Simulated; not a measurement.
AlBO3: the relaxed cell by functional

The starting cell is an entry of the Crystallography Open Database (1977):

```
Al B O
1.0
     2.23190    1.28859    4.58167
    -2.23190    1.28859    4.58167
     0.00000   -2.57718    4.58167
Al B O
2 2 6
Cartesian
  0.0000 0.0000 0.0000
  0.0000 0.0000 6.8725
  0.0000 0.0000 3.4363
  0.0000 0.0000 10.3088
  0.8525 1.2886 8.0179
  -1.5422 0.0940 8.0179
  0.6897 -1.3826 8.0179
  -0.8525 -1.2886 5.7271
  1.5422 -0.0940 5.7271
  -0.6897 1.3826 5.7271
```

Atoms and cell were relaxed at zero pressure with plane-wave PAW DFT (one set of PAW datasets, made under PBE, for all functionals; 420 eV, r2SCAN 500 eV; 6×6×6 Γ-centred mesh, fermi-dirac occupations of width 0.020 eV; no spin polarisation, no spin-orbit coupling, no dispersion correction), keeping the symmetry (R-3c, No. 167).

How do the functionals compare with each other and with the entry?

The relaxed conventional cells:

| functional | a (Å) | c (Å) | volume (Å³/atom) | formation energy (eV/atom) |
| --- | --- | --- | --- | --- |
| LDA | 4.437 | 13.564 | 7.71 | -3.084 |
| PBEsol | 4.474 | 13.736 | 7.94 | -2.786 |
| PBE | 4.504 | 13.919 | 8.15 | -2.681 |
| r2SCAN | 4.463 | 13.749 | 7.91 | -2.956 |
| the entry | 4.464 | 13.745 | 7.91 | – |

LDA gives the smallest volume and PBE the largest, 5.7 % more, the usual order, since LDA overbinds and PBE's gradient terms loosen the lattice. Against the entry's volume: LDA -2.5 %, PBEsol +0.4 %, PBE +3.1 %, r2SCAN +0.0 %; r2SCAN and PBEsol come about as near. The formation energies span 0.40 eV an atom, lowest under LDA.

Caveats: each relaxation keeps the start's symmetry, so a distorted cell may lie lower; computed cells are at 0 K with fixed nuclei, while the entry holds thermal expansion, often some tenths of a per cent in volume and more in soft crystals; formation energies are at zero smearing against the elements' usual phases under the same functional, gases as free molecules, uncorrected.

Cost: 5 timed runs behind this (inputs of 10 atoms) took 5.8 to 23 s of wall time each (median 8 s), on 4 threads of AMD EPYC 9R14 (Zen 4). Launch command: `dft run input.yaml --threads 4 --pin off --max-ram 10240MiB --backend cpu --events-out ev --progress --plain --runs-dir out`. The hosts were shared with other jobs. The program was a development build.
